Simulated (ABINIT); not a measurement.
The system is TaC.

```
Ta C
1.0
     0.00000    2.22300    2.22300
     2.22300    0.00000    2.22300
     2.22300    2.22300    0.00000
Ta C
1 1
Direct
  0.00000 0.00000 0.00000
  0.50000 0.50000 0.50000
```

Base run:

```yaml
Program: ABINIT 10.8.3 (patched build)
Functional: RPBE
Potentials_or_basis: JTH PAW PBE v2.0
Cutoff: 544 eV
k_mesh: 10 × 10 × 10
Occupations: fermi-dirac, width 0.05 eV
Spin: spin-orbit coupling, no magnetisation
```

Its results: band gap on the k mesh none (metal or under the smearing width); pressure 11.0 GPa.

Problem. The run is repeated on the same cell with these changes: functional from RPBE to LDA-PZ; potentials or basis from JTH PAW PBE v2.0 to JTH PAW LDA v2.0. What comes out?

Solution. Band gap on the k mesh none (metal or under the smearing width); pressure -7.6 GPa.

Caveats: the PAW data sets were made with another functional, which shifts forces and pressure a little (some runs).

Wall times with 2 atoms in the input: RPBE band structure with spin-orbit coupling, 2.7 min; LDA-PZ band structure with spin-orbit coupling, 3.4 min. They ran on one thread of Arm Neoverse V1. The times give a sense of scale, and aren't a controlled comparison. The hosts were shared, so the times are rough.
